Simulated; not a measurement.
Runs of the program on GeP. It takes space group F-43m (No. 216, cubic). The conventional cell has a = 5.725 Å, b = 5.725 Å, c = 5.725 Å, α = 90.00°, β = 90.00°, γ = 90.00°. Ge (site symmetry -43m) has 4 P at 2.48 Å as nearest neighbours. Around P (site symmetry -43m) lie 4 Ge at 2.48 Å. The cell comes from a database or a generator and needn't be the stable form of this composition.

| screening (1/Å) | gap on the mesh (eV) | pressure (GPa) |
| --- | --- | --- |
| 0.3 | none | (b) |
| 0.1 | none | -5.5 |
| 0.6 | none | -4.2 |
| 0.4 | none | -4.7 |
| 0.2 | none | (a) |

Alike in all rows: task single point; level HSE06 form with a typed share of exact exchange; potentials or basis built-in PAW; no spin polarisation; cell as given; k mesh 4 × 4 × 4; cutoff (eV) 420; smearing fermi-dirac 0.05 eV; the mesh is coarse, so values aren't converged.

Q: Estimate the missing entries.

A: (a) -5.3; (b) -5.0.

Caveats: all runs use coarse meshes; the PAW data sets come from PBE, with cores solved anew for the run's functional, which leaves a small shift of forces and pressure; the thresholds are loose for stress.

A k mesh can miss the band edges, and the runs leave out spin-orbit coupling on Ge.

A gap of «none» marks a metal or a gap under the smearing width.

Timing: 5 timed runs behind this (inputs of 2 atoms) took 7.2 to 7.9 s of wall time each (median 7.4 s), on 2 threads of Intel Xeon 6975P-C (Granite Rapids). Launch command: `dft run input.yaml --threads 2 --pin off --max-ram 5632MiB --backend cpu --events-out ev --progress --plain --runs-dir out`. The hosts were shared, and the program was a development build.
